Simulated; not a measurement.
**Step by step: LaI, 20 steps of 1.5 fs from 300 K**

These are results of an electronic-structure code, DFT, PBE, all-electron LAPW, scalar-relativistic, not measurements.

Command: `dft run input.yaml --threads 2 --pin off --max-ram 6144MiB --backend cpu --events-out ev --progress --plain --runs-dir out` The run took 3.8 min on 2 threads of Intel(R) Xeon(R) 6975P-C (Granite Rapids) (shared host), peak memory 0.61 GiB.

```yaml
crystal:
  lattice:
    - [3.9292, 0.0, 0.0]
    - [-1.9646, 3.4027870165, 0.0]
    - [0.0, 0.0, 9.712]
  atoms:
    - { symbol: La, position: [0.0, 0.0, 0.0] }
    - { symbol: La, position: [0.0, 0.0, 0.5] }
    - { symbol: I, position: [0.3333333333, 0.6666666667, 0.25] }
    - { symbol: I, position: [0.6666666667, 0.3333333333, 0.75] }
kpoints:
  mp_grid: { grid: [6, 6, 2] }
scf:
  occupations: { method: fermi_dirac, width: 0.08 }
hamiltonian:
  xc: pbe
  pseudopotentials: { kind: all_electron, lapw: { basis_error: 0.001 } }
output:
  forces: true
  stress: true
md:
  timestep: 1.5
  n_steps: 20
  ensemble: nve
  temperature: 300
  initial_velocities: maxwell_boltzmann
  seed: 251140
```

Spin–orbit coupling is left out, though it moves levels of the heavy atoms by tenths of an eV or more.

The geometry is COD entry 4343902, unchecked; take it as a test cell.

Each frame lists Cartesian positions (Å) and forces (eV/Å). Free energies count from the first step, -849504.5255 eV.

Step 0 (t = 0.0 fs): E = 0.0 meV, T = 300 K, conserved energy 0.0 meV

```
La    0.0000    0.0000    0.0000     0.000   0.000   0.000
La    0.0000    0.0000    4.8560     0.000   0.000   0.000
I     0.0000    2.2685    2.4280     0.000   0.000   0.000
I     1.9646    1.1343    7.2840     0.000   0.000   0.000
```

Step 1 (t = 1.5 fs): E = +0.1 meV, T = 300 K, conserved energy 0.0 meV

```
La    0.0009    0.0045    0.0012    -0.005  -0.018  -0.008
La    0.0011   -0.0013    4.8559    -0.006   0.000  -0.002
I     0.0000    2.2675    2.4277     0.003   0.007   0.003
I     1.9625    1.1319    7.2830     0.009   0.011   0.007
```

Step 2 (t = 3.0 fs): E = +0.3 meV, T = 299 K, conserved energy 0.0 meV

```
La    0.0018    0.0089    0.0025    -0.011  -0.036  -0.017
La    0.0022   -0.0027    4.8558    -0.012   0.000  -0.003
I     0.0000    2.2664    2.4275     0.005   0.015   0.007
I     1.9603    1.1296    7.2821     0.018   0.022   0.013
```

Step 3 (t = 4.5 fs): E = +0.7 meV, T = 298 K, conserved energy 0.0 meV

```
La    0.0026    0.0134    0.0037    -0.017  -0.054  -0.025
La    0.0032   -0.0040    4.8556    -0.019  -0.001  -0.005
I     0.0000    2.2654    2.4272     0.008   0.022   0.010
I     1.9582    1.1272    7.2811     0.027   0.033   0.019
```

Step 4 (t = 6.0 fs): E = +1.3 meV, T = 297 K, conserved energy 0.0 meV

```
La    0.0035    0.0178    0.0049    -0.022  -0.072  -0.033
La    0.0043   -0.0054    4.8555    -0.025  -0.001  -0.006
I     0.0000    2.2643    2.4270     0.010   0.030   0.014
I     1.9560    1.1249    7.2801     0.037   0.043   0.025
```

Step 5 (t = 7.5 fs): E = +2.0 meV, T = 295 K, conserved energy 0.0 meV

```
La    0.0044    0.0222    0.0062    -0.028  -0.090  -0.041
La    0.0054   -0.0067    4.8554    -0.031  -0.001  -0.008
I     0.0000    2.2633    2.4267     0.013   0.038   0.018
I     1.9539    1.1226    7.2792     0.046   0.053   0.031
```

Step 6 (t = 9.0 fs): E = +2.9 meV, T = 293 K, conserved energy 0.0 meV

```
La    0.0053    0.0266    0.0074    -0.033  -0.108  -0.049
La    0.0065   -0.0081    4.8553    -0.037  -0.001  -0.010
I     0.0000    2.2623    2.4265     0.015   0.045   0.022
I     1.9518    1.1202    7.2782     0.055   0.064   0.037
```

Step 7 (t = 10.5 fs): E = +3.9 meV, T = 290 K, conserved energy 0.0 meV

```
La    0.0061    0.0310    0.0086    -0.039  -0.125  -0.056
La    0.0075   -0.0094    4.8552    -0.044  -0.001  -0.011
I     0.0000    2.2612    2.4262     0.017   0.053   0.026
I     1.9496    1.1179    7.2773     0.065   0.073   0.042
```

Step 8 (t = 12.0 fs): E = +5.1 meV, T = 287 K, conserved energy 0.0 meV

```
La    0.0070    0.0354    0.0098    -0.044  -0.143  -0.064
La    0.0086   -0.0108    4.8550    -0.050  -0.002  -0.013
I     0.0000    2.2602    2.4260     0.020   0.061   0.030
I     1.9475    1.1156    7.2763     0.074   0.083   0.047
```

Step 9 (t = 13.5 fs): E = +6.4 meV, T = 283 K, conserved energy 0.0 meV

```
La    0.0078    0.0398    0.0110    -0.049  -0.160  -0.072
La    0.0096   -0.0121    4.8549    -0.056  -0.002  -0.015
I     0.0001    2.2592    2.4257     0.022   0.069   0.034
I     1.9454    1.1133    7.2754     0.084   0.093   0.052
```

Step 10 (t = 15.0 fs):

```
La    0.0087    0.0441    0.0122
La    0.0107   -0.0135    4.8548
I     0.0001    2.2582    2.4255
I     1.9434    1.1111    7.2745
```

Step 11 (t = 16.5 fs): E = +9.4 meV, T = 276 K, conserved energy 0.0 meV

```
La    0.0095    0.0484    0.0134    -0.060  -0.194  -0.086
La    0.0117   -0.0148    4.8546    -0.069  -0.002  -0.018
I     0.0001    2.2572    2.4253     0.027   0.085   0.043
I     1.9413    1.1088    7.2736     0.102   0.111   0.061
```

Step 12 (t = 18.0 fs): E = +11.2 meV, T = 271 K, conserved energy 0.0 meV

```
La    0.0103    0.0527    0.0145    -0.066  -0.211  -0.093
La    0.0127   -0.0162    4.8545    -0.075  -0.002  -0.020
I     0.0001    2.2563    2.4251     0.029   0.093   0.048
I     1.9393    1.1066    7.2727     0.112   0.120   0.065
```

Step 13 (t = 19.5 fs): E = +13.0 meV, T = 266 K, conserved energy 0.0 meV

```
La    0.0111    0.0569    0.0157    -0.071  -0.227  -0.100
La    0.0137   -0.0175    4.8544    -0.081  -0.003  -0.021
I     0.0002    2.2553    2.4249     0.031   0.101   0.052
I     1.9372    1.1044    7.2718     0.121   0.128   0.069
```

Step 14 (t = 21.0 fs): E = +15.0 meV, T = 261 K, conserved energy 0.0 meV

```
La    0.0119    0.0611    0.0168    -0.076  -0.244  -0.107
La    0.0147   -0.0189    4.8542    -0.087  -0.003  -0.023
I     0.0002    2.2544    2.4247     0.033   0.109   0.057
I     1.9352    1.1022    7.2709     0.130   0.137   0.073
```

Step 15 (t = 22.5 fs): E = +17.0 meV, T = 256 K, conserved energy 0.0 meV

```
La    0.0127    0.0653    0.0179    -0.081  -0.260  -0.114
La    0.0157   -0.0202    4.8541    -0.093  -0.003  -0.025
I     0.0002    2.2535    2.4245     0.035   0.117   0.062
I     1.9332    1.1000    7.2700     0.140   0.145   0.077
```

Step 16 (t = 24.0 fs): E = +19.2 meV, T = 251 K, conserved energy 0.0 meV

```
La    0.0135    0.0694    0.0190    -0.086  -0.276  -0.120
La    0.0167   -0.0216    4.8539    -0.099  -0.003  -0.026
I     0.0003    2.2526    2.4243     0.037   0.126   0.066
I     1.9313    1.0979    7.2692     0.149   0.153   0.080
```

Step 17 (t = 25.5 fs): E = +21.5 meV, T = 245 K, conserved energy 0.0 meV

```
La    0.0143    0.0735    0.0201    -0.091  -0.291  -0.127
La    0.0176   -0.0229    4.8538    -0.105  -0.003  -0.028
I     0.0004    2.2517    2.4241     0.039   0.133   0.071
I     1.9293    1.0958    7.2683     0.158   0.161   0.083
```

Step 18 (t = 27.0 fs): E = +23.8 meV, T = 239 K, conserved energy 0.0 meV

```
La    0.0150    0.0775    0.0211    -0.096  -0.307  -0.133
La    0.0185   -0.0243    4.8536    -0.111  -0.003  -0.029
I     0.0004    2.2508    2.4240     0.040   0.141   0.076
I     1.9274    1.0937    7.2675     0.167   0.168   0.086
```

Step 19 (t = 28.5 fs): E = +26.3 meV, T = 232 K, conserved energy 0.0 meV

```
La    0.0158    0.0815    0.0222    -0.101  -0.322  -0.139
La    0.0195   -0.0256    4.8535    -0.117  -0.003  -0.031
I     0.0005    2.2500    2.4238     0.042   0.149   0.081
I     1.9256    1.0916    7.2667     0.175   0.175   0.089
```

Step 20 (t = 30.0 fs): E = +28.8 meV, T = 226 K, conserved energy 0.0 meV

```
La    0.0165    0.0854    0.0232    -0.105  -0.337  -0.145
La    0.0204   -0.0270    4.8533    -0.123  -0.002  -0.032
I     0.0006    2.2492    2.4237     0.044   0.157   0.086
I     1.9237    1.0896    7.2659     0.184   0.183   0.092
```

Q: Give the energy and forces of step 10.

A: E = +7.9 meV, T = 280 K, conserved energy 0.0 meV
```
La    0.0087    0.0441    0.0122    -0.055  -0.177  -0.079
La    0.0107   -0.0135    4.8548    -0.062  -0.002  -0.016
I     0.0001    2.2582    2.4255     0.024   0.077   0.039
I     1.9434    1.1111    7.2745     0.093   0.102   0.057
```

Q: What is the mean temperature over the last 11 frames?

A: 255 K; so short a run of so small a cell isn't equilibrated.
